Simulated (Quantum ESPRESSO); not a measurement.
# ZnO (F-43m) in Quantum ESPRESSO: reference runs

Aim: a first look at ZnO with PBE, on the cell as given and on a disturbed one.

Program: Quantum ESPRESSO 7.5. These are calculated values, not measurements. Logs are shortened: lines on timing, memory, paths and dates and some standing lists are left out, and cuts for length are marked.

## (1) The structure

The structure is cubic, space group F-43m (No. 216). Conventional cell: a = 4.629 Å, b = 4.629 Å, c = 4.629 Å, α = 90.00°, β = 90.00°, γ = 90.00°. Zn (site symmetry -43m) is surrounded by 4 O at 2.00 Å. O (site symmetry -43m) has 4 Zn at 2.00 Å as nearest neighbours.

Measurements of this composition are mostly on another form, of space group No. 186.

## (2) Single point, PBE

pw.in

```
&CONTROL
  calculation = 'scf'
  prefix = 'pwscf'
  outdir = './tmp'
  pseudo_dir = './pseudo'
  tprnfor = .true.
  tstress = .true.
  disk_io = 'nowf'
/
&SYSTEM
  ibrav = 0
  nat = 2
  ntyp = 2
  ecutwfc = 55
  ecutrho = 440
  nbnd = 20
  occupations = 'smearing'
  smearing = 'fd'
  degauss = 0.00367493
/
&ELECTRONS
  conv_thr = 4d-10
  electron_maxstep = 120
  mixing_beta = 0.5
/
ATOMIC_SPECIES
Zn    65.3800 Zn_pbe_v1.uspp.F.UPF
O     15.9990 O.pbe-n-kjpaw_psl.0.1.UPF
CELL_PARAMETERS angstrom
   0.0000000000    2.3145000000    2.3145000000
   2.3145000000    0.0000000000    2.3145000000
   2.3145000000    2.3145000000    0.0000000000
ATOMIC_POSITIONS crystal
Zn     0.0000000000    0.0000000000    0.0000000000
O      0.7500000000    0.7500000000    0.7500000000
K_POINTS automatic
10 10 10 0 0 0
```

Potentials or basis: SSSP 1.3 efficiency PBE.

Launch:

```console
$ OMP_NUM_THREADS=1 pw.x -in pw.in > pw.out
```

pw.out:

```text
This program is part of the open-source Quantum ESPRESSO suite
     for quantum simulation of materials; please cite
         "P. Giannozzi et al., J. Phys.:Condens. Matter 21 395502 (2009);
         "P. Giannozzi et al., J. Phys.:Condens. Matter 29 465901 (2017);
         "P. Giannozzi et al., J. Chem. Phys. 152 154105 (2020);
     in publications or presentations arising from this work. More details at

     file O.pbe-n-kjpaw_psl.0.1.UPF: wavefunction(s)  2P renormalized
     Message from routine setup:
     using ibrav=0 with symmetry is DISCOURAGED, use correct ibrav instead

     Subspace diagonalization in iterative solution of the eigenvalue problem:
     a serial algorithm will be used

     G-vector sticks info
     --------------------
     sticks:   dense  smooth     PW     G-vecs:    dense   smooth      PW
     Sum        1159     583    187                26229     9257    1639

     Using Slab Decomposition

     bravais-lattice index     =            0
     lattice parameter (alat)  =       6.1854  a.u.
     unit-cell volume          =     167.3394 (a.u.)^3
     number of atoms/cell      =            2
     number of atomic types    =            2
     number of electrons       =        26.00
     number of Kohn-Sham states=           20
     kinetic-energy cutoff     =      55.0000  Ry
     charge density cutoff     =     440.0000  Ry
     scf convergence threshold =      4.0E-10
     mixing beta               =       0.5000
     number of iterations used =            8  plain     mixing
     Exchange-correlation= SLA  PW   PBX  PBC
                           (   1   4   3   4   0   0   0)

     celldm(1)=   6.185446  celldm(2)=   0.000000  celldm(3)=   0.000000
     celldm(4)=   0.000000  celldm(5)=   0.000000  celldm(6)=   0.000000

     crystal axes: (cart. coord. in units of alat)
               a(1) = (   0.000000   0.707107   0.707107 )
               a(2) = (   0.707107   0.000000   0.707107 )
               a(3) = (   0.707107   0.707107   0.000000 )

     reciprocal axes: (cart. coord. in units 2 pi/alat)
               b(1) = ( -0.707107  0.707107  0.707107 )
               b(2) = (  0.707107 -0.707107  0.707107 )
               b(3) = (  0.707107  0.707107 -0.707107 )

     PseudoPot. # 1 for Zn read from file:
     Zn_pbe_v1.uspp.F.UPF
     Pseudo is Ultrasoft, Zval = 20.0
     Generated by new atomic code, or converted to UPF format
     Using radial grid of  943 points,  6 beta functions with:
                l(1) =   0
                l(2) =   0
                l(3) =   1
                l(4) =   1
                l(5) =   2
                l(6) =   2
     Q(r) pseudized with  8 coefficients,  rinner =    1.100   1.100   1.100
                                                       1.100   1.100

     PseudoPot. # 2 for O  read from file:
     O.pbe-n-kjpaw_psl.0.1.UPF
     Pseudo is Projector augmented-wave + core cor, Zval =  6.0
     Generated using "atomic" code by A. Dal Corso  v.5.0.99 svn rev. 10869
     Shape of augmentation charge: BESSEL
     Using radial grid of 1095 points,  4 beta functions with:
                l(1) =   0
                l(2) =   0
                l(3) =   1
                l(4) =   1
     Q(r) pseudized with 0 coefficients

     atomic species   valence    mass     pseudopotential
     Zn               20.00    65.38000     Zn( 1.00)
     O                 6.00    15.99900     O ( 1.00)

     24 Sym. Ops. (no inversion) found

   Cartesian axes

     site n.     atom                  positions (alat units)
         1        Zn     tau(   1) = (   0.0000000   0.0000000   0.0000000  )
         2        O      tau(   2) = (   1.0606602   1.0606602   1.0606602  )

     number of k points=    47  Fermi-Dirac smearing, width (Ry)=  0.0037
                       cart. coord. in units 2pi/alat
        k(    1) = (   0.0000000   0.0000000   0.0000000), wk =   0.0020000
        k(    2) = (   0.0707107   0.0707107  -0.0707107), wk =   0.0160000
        k(    3) = (   0.1414214   0.1414214  -0.1414214), wk =   0.0160000
        k(    4) = (   0.2121320   0.2121320  -0.2121320), wk =   0.0160000
        k(    5) = (   0.2828427   0.2828427  -0.2828427), wk =   0.0160000
        k(    6) = (  -0.3535534  -0.3535534   0.3535534), wk =   0.0080000
[... 39 lines left out ...]
        k(   46) = (  -0.0707107  -0.3535534   0.6363961), wk =   0.0480000
        k(   47) = (  -0.7071068   0.2828427   0.0000000), wk =   0.0240000

     Dense  grid:    26229 G-vectors     FFT dimensions: (  45,  45,  45)

     Smooth grid:     9257 G-vectors     FFT dimensions: (  30,  30,  30)

     Initial potential from superposition of free atoms

     starting charge      25.9999, renormalised to      26.0000
     Starting wfcs are   17 randomized atomic wfcs +    3 random wfcs
     Checking if some PAW data can be deallocated...

     Self-consistent Calculation

     iteration #  1     ecut=    55.00 Ry     beta= 0.50
     Davidson diagonalization with overlap
     ethr =  1.00E-02,  avg # of iterations =  5.0

     total energy              =    -503.12003712 Ry
     estimated scf accuracy    <       0.43348604 Ry

     iteration #  2     ecut=    55.00 Ry     beta= 0.50
     Davidson diagonalization with overlap
     ethr =  1.67E-03,  avg # of iterations =  2.0

     total energy              =    -503.24551002 Ry
     estimated scf accuracy    <       0.21054147 Ry

     iteration #  3     ecut=    55.00 Ry     beta= 0.50
     Davidson diagonalization with overlap
     ethr =  8.10E-04,  avg # of iterations =  1.9
[... 29 lines left out ...]
     total energy              =    -503.28520917 Ry
     estimated scf accuracy    <       0.00000011 Ry

     iteration #  8     ecut=    55.00 Ry     beta= 0.50
     Davidson diagonalization with overlap
     ethr =  4.24E-10,  avg # of iterations =  1.9

     total energy              =    -503.28520920 Ry
     estimated scf accuracy    <          7.3E-09 Ry

     iteration #  9     ecut=    55.00 Ry     beta= 0.50
     Davidson diagonalization with overlap
     ethr =  2.82E-11,  avg # of iterations =  2.0

     End of self-consistent calculation

          k = 0.0000 0.0000 0.0000 (  1139 PWs)   bands (ev):

  -115.2596 -69.4530 -69.4530 -69.4530  -9.5969   2.5789   2.5789   2.5789
     3.7442   3.7442   8.1544   8.1544   8.1544   8.7833  21.3617  21.3617
    21.3617  27.9343  28.4031  28.4031

          k = 0.0707 0.0707-0.0707 (  1179 PWs)   bands (ev):

  -115.2596 -69.4534 -69.4532 -69.4532  -9.5391   2.5355   2.6076   2.6076
     3.7398   3.7398   7.3956   8.0842   8.0842   9.6069  20.5356  21.4427
    21.4427  27.2348  27.5840  27.5840

          k = 0.1414 0.1414-0.1414 (  1167 PWs)   bands (ev):

  -115.2596 -69.4539 -69.4533 -69.4533  -9.3844   2.4613   2.6789   2.6789
     3.7374   3.7374   6.3949   7.8998   7.8998  10.7651  18.9817  21.5386
    21.5386  26.1725  26.9603  26.9603
[... 55 lines left out ...]
          k =-0.1414-0.2828 0.2828 (  1144 PWs)   bands (ev):

  -115.2595 -69.4549 -69.4536 -69.4534  -9.0920   2.5374   2.7873   2.7990
     3.7302   3.8145   5.0922   7.1645   7.6276  12.6550  17.2132  20.2472
    21.5990  26.2212  26.5728  28.5748

          k =-0.0707-0.2121 0.2121 (  1156 PWs)   bands (ev):

  -115.2596 -69.4542 -69.4535 -69.4533  -9.2799   2.4414   2.7217   2.7378
     3.7047   3.7765   6.0257   7.4220   7.8738  11.4838  18.5353  20.4805
    21.8492  25.8060  26.3093  28.7136

          k = 0.0000-0.1414 0.1414 (  1165 PWs)   bands (ev):

  -115.2596 -69.4536 -69.4533 -69.4532  -9.4490   2.4766   2.6449   2.6656
     3.7159   3.7549   6.8578   7.7766   8.0466  10.3661  19.8022  20.9715
    21.7182  26.2081  26.4561  28.8314

          k = 0.2828 0.0000 0.0000 (  1170 PWs)   bands (ev):

  -115.2596 -69.4539 -69.4535 -69.4535  -9.3155   2.3313   2.7791   2.7791
     3.6551   3.7913   6.5867   7.4886   7.4886  11.2344  19.0664  21.4020
    21.4020  22.4937  30.9796  30.9943

          k = 0.3536 0.0707-0.0707 (  1146 PWs)   bands (ev):

  -115.2595 -69.4544 -69.4536 -69.4536  -9.1657   2.2943   2.8744   2.8811
     3.6471   3.8128   5.9985   7.2000   7.2108  12.0935  18.2091  20.4603
    21.4774  22.7723  30.2186  30.5464

          k = 0.4243 0.1414-0.1414 (  1156 PWs)   bands (ev):
[... 11 lines left out ...]
          k =-0.1414-0.4243 0.4243 (  1163 PWs)   bands (ev):

  -115.2595 -69.4553 -69.4541 -69.4537  -8.8777   2.7136   2.9624   3.1298
     3.7814   3.8635   4.2022   6.3355   7.1218  14.7572  15.9014  18.9439
    21.4931  25.4356  28.5635  29.9440

          k =-0.0707-0.3536 0.3536 (  1150 PWs)   bands (ev):

  -115.2595 -69.4550 -69.4541 -69.4535  -8.9664   2.7437   2.7910   2.8997
     3.7189   3.8531   4.8574   6.3550   7.3999  13.8011  16.9977  18.6975
    21.6978  26.3900  26.9099  30.1380

          k = 0.0000-0.2828 0.2828 (  1151 PWs)   bands (ev):

  -115.2595 -69.4546 -69.4538 -69.4534  -9.1209   2.5136   2.7759   2.8082
     3.6911   3.8223   5.5522   6.7430   7.6850  12.5989  18.1543  18.9806
    21.9324  25.7874  26.7675  30.1792

          k = 0.4243 0.0000 0.0000 (  1146 PWs)   bands (ev):

  -115.2595 -69.4546 -69.4537 -69.4537  -9.0574   2.2067   3.0123   3.0123
     3.6145   3.8335   5.9057   6.8574   6.8574  12.5073  17.7104  20.5793
    21.6569  21.6569  30.3978  32.0055

          k = 0.4950 0.0707-0.0707 (  1149 PWs)   bands (ev):

  -115.2595 -69.4550 -69.4539 -69.4538  -8.9296   2.2410   3.1209   3.1257
     3.6715   3.8512   5.4152   6.4955   6.6058  13.1882  17.1976  19.6427
    21.7653  22.2855  30.1893  32.1080

          k =-0.1414-0.5657 0.5657 (  1146 PWs)   bands (ev):
[... 17 lines left out ...]
          k = 0.5657 0.0000 0.0000 (  1154 PWs)   bands (ev):

  -115.2595 -69.4553 -69.4540 -69.4540  -8.8445   2.1816   3.2665   3.2665
     3.6731   3.8678   5.2952   6.2934   6.2934  13.2499  16.9238  19.6752
    21.9769  21.9769  29.4372  33.3156

          k =-0.0707-0.6364 0.6364 (  1148 PWs)   bands (ev):

  -115.2595 -69.4554 -69.4542 -69.4540  -8.7821   2.2486   3.3225   3.3538
     3.8003   3.8658   4.9618   5.9650   6.2005  13.6571  16.7670  19.3478
    22.0228  22.1362  29.5586  33.4738

          k = 0.0000-0.5657 0.5657 (  1144 PWs)   bands (ev):

  -115.2595 -69.4553 -69.4544 -69.4540  -8.7674   2.4030   3.2626   3.4486
     3.8302   4.0124   4.4883   5.6344   6.3801  14.3849  16.5933  18.8715
    21.9103  22.5169  30.5979  31.8932

          k =-0.7071 0.0000 0.0000 (  1162 PWs)   bands (ev):

  -115.2595 -69.4555 -69.4541 -69.4541  -8.7623   2.1915   3.3905   3.3905
     3.7630   3.8808   4.9865   6.0539   6.0539  13.4233  16.7383  19.4486
    22.1248  22.1248  28.9805  34.1977

          k = 0.2828 0.1414 0.0000 (  1154 PWs)   bands (ev):

  -115.2596 -69.4542 -69.4536 -69.4534  -9.2616   2.3792   2.7693   2.7804
     3.6757   3.7917   6.1704   7.2687   7.6985  11.6060  18.7301  20.2467
    21.7473  23.9733  28.3136  30.2103

          k = 0.3536 0.2121-0.0707 (  1150 PWs)   bands (ev):

  -115.2595 -69.4547 -69.4538 -69.4535  -9.0885   2.4479   2.8204   2.8800
     3.6948   3.8249   5.4189   6.8521   7.4745  12.7280  17.7138  19.5010
    21.6556  24.6105  28.2438  30.0096

          k =-0.2828-0.4243 0.5657 (  1149 PWs)   bands (ev):
[... 23 lines left out ...]
          k =-0.1414-0.4243 0.5657 (  1150 PWs)   bands (ev):

  -115.2595 -69.4552 -69.4543 -69.4538  -8.8287   2.6275   3.0064   3.3618
     3.7550   4.0064   4.2237   6.0216   6.7212  15.0184  16.1344  18.6633
    21.1252  24.7173  28.9685  31.6582

          k =-0.0707-0.3536 0.4950 (  1152 PWs)   bands (ev):

  -115.2595 -69.4551 -69.4544 -69.4538  -8.8486   2.7034   2.9326   3.2970
     3.7306   3.8727   4.4575   5.9207   6.9072  15.0039  16.2701  18.3854
    21.2541  25.4062  28.0032  31.7480

          k = 0.0000-0.2828 0.4243 (  1149 PWs)   bands (ev):

  -115.2595 -69.4549 -69.4542 -69.4536  -8.9486   2.6132   2.8296   3.0388
     3.7128   3.8549   5.0319   6.1652   7.2158  13.8726  17.3164  18.3686
    21.5464  25.2259  27.9797  31.4914

          k =-0.1414-0.5657 0.7071 (  1162 PWs)   bands (ev):

  -115.2595 -69.4552 -69.4541 -69.4540  -8.8348   2.3026   3.1722   3.2898
     3.7605   3.8595   5.0810   6.0824   6.3781  13.7504  16.9127  19.2597
    21.3384  22.9100  30.1428  31.9330

          k =-0.0707-0.4950 0.6364 (  1153 PWs)   bands (ev):

  -115.2595 -69.4552 -69.4544 -69.4540  -8.7797   2.4558   3.2040   3.3995
     3.8005   3.9909   4.6024   5.7019   6.3090  14.5548  16.6715  18.8922
    20.8169  23.6863  30.5831  31.0238

          k =-0.0000-0.4243 0.5657 (  1153 PWs)   bands (ev):

  -115.2595 -69.4550 -69.4547 -69.4539  -8.7854   2.6044   3.1183   3.5652
     3.6798   4.0380   4.3062   5.5518   6.5409  15.3456  16.2508  18.3611
    20.9138  24.5043  29.1388  31.9729

          k =-0.7071 0.1414 0.0000 (  1148 PWs)   bands (ev):

  -115.2595 -69.4554 -69.4542 -69.4541  -8.7611   2.3106   3.3432   3.3742
     3.8481   3.8964   4.8265   5.8315   6.0843  13.9658  16.7403  19.2993
    21.1426  22.9464  29.8487  32.6920

          k =-0.1414-0.4243 0.7071 (  1151 PWs)   bands (ev):

  -115.2595 -69.4550 -69.4545 -69.4539  -8.8112   2.5903   3.0267   3.3817
     3.7499   3.9309   4.6739   5.7087   6.5012  14.8680  16.7365  18.4553
    20.6090  24.8404  28.8718  31.6920

          k =-0.0707-0.3536 0.6364 (  1148 PWs)   bands (ev):

  -115.2595 -69.4550 -69.4546 -69.4540  -8.7782   2.6450   3.0979   3.4703
     3.6972   4.1363   4.3749   5.5573   6.3348  15.4033  16.4764  18.4810
    20.1577  25.2867  28.4494  32.3212

          k =-0.7071 0.2828 0.0000 (  1154 PWs)   bands (ev):

  -115.2595 -69.4551 -69.4546 -69.4541  -8.7593   2.5667   3.2935   3.3096
     3.7612   4.1345   4.5922   5.4430   6.1196  15.0909  16.7447  19.1334
    19.4932  24.7945  29.3677  31.5049

     the Fermi energy is     8.5235 ev

!    total energy              =    -503.28520920 Ry
     estimated scf accuracy    <          1.9E-10 Ry
     smearing contrib. (-TS)   =      -0.00000064 Ry
     internal energy E=F+TS    =    -503.28520856 Ry

     The total energy is F=E-TS. E is the sum of the following terms:
     one-electron contribution =    -407.93531822 Ry
     hartree contribution      =     214.40439803 Ry
     xc contribution           =     -49.71495802 Ry
     ewald contribution        =    -250.52345439 Ry
     one-center paw contrib.   =      -9.51587595 Ry

     convergence has been achieved in   9 iterations

     Forces acting on atoms (cartesian axes, Ry/au):

     atom    1 type  1   force =    -0.00000000    0.00000000    0.00000000
     atom    2 type  2   force =     0.00000000   -0.00000000   -0.00000000

     Total force =     0.000000     Total SCF correction =     0.000000

     Computing stress (Cartesian axis) and pressure

          total   stress  (Ry/bohr**3)                   (kbar)     P=       -7.66
  -0.00005210   0.00000000   0.00000000           -7.66        0.00        0.00
   0.00000000  -0.00005210   0.00000000            0.00       -7.66        0.00
   0.00000000   0.00000000  -0.00005210            0.00        0.00       -7.66

=------------------------------------------------------------------------------=
   JOB DONE.
=------------------------------------------------------------------------------=
```

Run time: 23 s. Hardware: 1 thread of Intel Xeon Platinum 8375C at 2.90GHz (Ice Lake), shared host; peak memory 0.16 GiB.

What came out:

```yaml
Free_energy: -6847.5441 eV
Pressure: -0.8 GPa
Band_gap_on_the_k_mesh: 0.63 eV, direct
```

(Part 1 of 2 ends here.)
